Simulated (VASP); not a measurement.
Runs of VASP 6.6.1 on Be3N2. The structure is monoclinic, space group Cm (No. 8). Conventional cell: a = 4.881 Å, b = 2.818 Å, c = 4.667 Å, α = 90.00°, β = 90.00°, γ = 90.00°. Around Be (site symmetry m) lie 1 N at 1.56 Å. Be (site symmetry m) has 4 N at 1.69 to 1.85 Å and 1 Be at 1.93 Å as nearest neighbours. Be (site symmetry m) has 4 N at 1.69 to 1.85 Å as nearest neighbours. N (site symmetry m) has 6 Be at 1.69 to 1.85 Å as nearest neighbours. Around N (site symmetry m) lie 4 Be at 1.56 to 1.69 Å. The cell comes from a database or a generator and needn't be the stable form of this composition.

```csv
cell,gap on the mesh (eV),pressure (GPa),largest force (eV/Å)
"atom 1 (Be) moved by (+0.000, -0.600) A along x and y",4.07,4.8,1.81
"atom 1 (Be) moved by (-0.600, -0.600) A along x and y",(a),16.0,4.33
"atom 1 (Be) moved by (-0.600, +0.000) A along x and y",3.99,4.6,1.19
"atom 1 (Be) moved by (-0.600, -0.300) A along x and y",4.00,7.8,(b)
```

Alike in all rows: task single point; level PBE+D3(BJ); potentials or basis VASP PAW PBE potentials, release 64 (Be, N); no spin polarisation; k mesh 9 × 9 × 6; cutoff (eV) 520; smearing gaussian 0.05 eV.

Question: Estimate the missing entries.

Answer: (a) 3.74; (b) 2.56.

Caveats: an odd mesh through Γ misses points on the zone boundary, where band edges often lie; forces of over 1 eV/Å show positions far from the minimum, so gaps and moduli don't describe the material at rest; so large a pressure means that the cell lies far from this level's equilibrium, or that cutoff or potentials fall short (some runs).

Timing: 4 timed runs behind this (PBE+D3(BJ) single point; inputs of 5 atoms) took 26 to 53 s of wall time each, on one MPI rank of Intel Xeon 6975P-C (Granite Rapids). Launch command: `mpirun -np 1 vasp_std > vasp.out`. The hosts were shared with other jobs.
